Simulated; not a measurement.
The system is MoS2.

```
Mo S
1.0
     1.58000    0.91221    6.15000
    -1.58000    0.91221    6.15000
     0.00000   -1.82443    6.15000
Mo S
1 2
Direct
  0.00000 0.00000 0.00000
  0.41700 0.41700 0.41700
  0.25000 0.25000 0.25000
```

Measurements of this composition are mostly on another form, of space group No. 194.

```yaml
Program: an electronic-structure code
Task: relaxation of cell and atoms
Functional: PBE
Potentials_or_basis: built-in PAW
Cutoff: "420 eV (not typed: the program's choice for these potentials)"
k_mesh: 10 × 10 × 10
Occupations: fermi-dirac, width 0.05 eV
Spin: no spin polarisation
```

At the start: volume 17.73 Å³/atom.

How do energy, volume and symmetry change on relaxing?

It ends after 14 steps and the volume is 21.69 Å³/atom (+22.4 %); space group R3m (No. 160, to 0.05 Å).

Step by step:
```tsv
step	energy change (eV)	largest force (eV/Å)	volume (Å³)
1	0.0000	0.5212	53.18
2	-0.0451	0.1146	57.58
3	-0.0564	0.1017	58.12
4	-0.0605	0.0527	59.18
5	-0.0628	0.0037	60.81
6	-0.0629	0.0019	61.15
7	-0.0629	0.0004	61.25
8	-0.0660	0.0002	61.25
9	-0.0670	0.0045	62.37
10	-0.0676	0.0258	63.99
11	-0.0676	0.0053	64.37
12	-0.0676	0.0085	65.07
13	-0.0676	0.0008	65.07
14	-0.0681	0.0007	65.07
```

Final structure:
```xyz
3
Lattice="1.5926 0.9195 7.4056 -1.5926 0.9195 7.4056 0.0000 -1.8390 7.4056" Properties=species:S:1:pos:R:3 pbc="T T T"
Mo    0.0000    0.0000    0.0025
S     0.0000    0.0000    8.9705
S     0.0000    0.0000    5.8456
```

Caveat: the volume moved by over 15 %; the plane-wave basis is chosen anew once the cell has moved, so the energies of steps on either side of that aren't comparable.

Run time: the PBE cell relaxation behind this (3 atoms in its input) needed 72 s of wall time on 2 threads of AMD EPYC 7R43 (Zen 3), with a peak memory of 0.51 GiB. Launch command: `dft run input.yaml --threads 2 --pin off --max-ram 5632MiB --backend cpu --events-out ev --progress --plain --runs-dir out`. The host was shared with other jobs. The program was a development build.
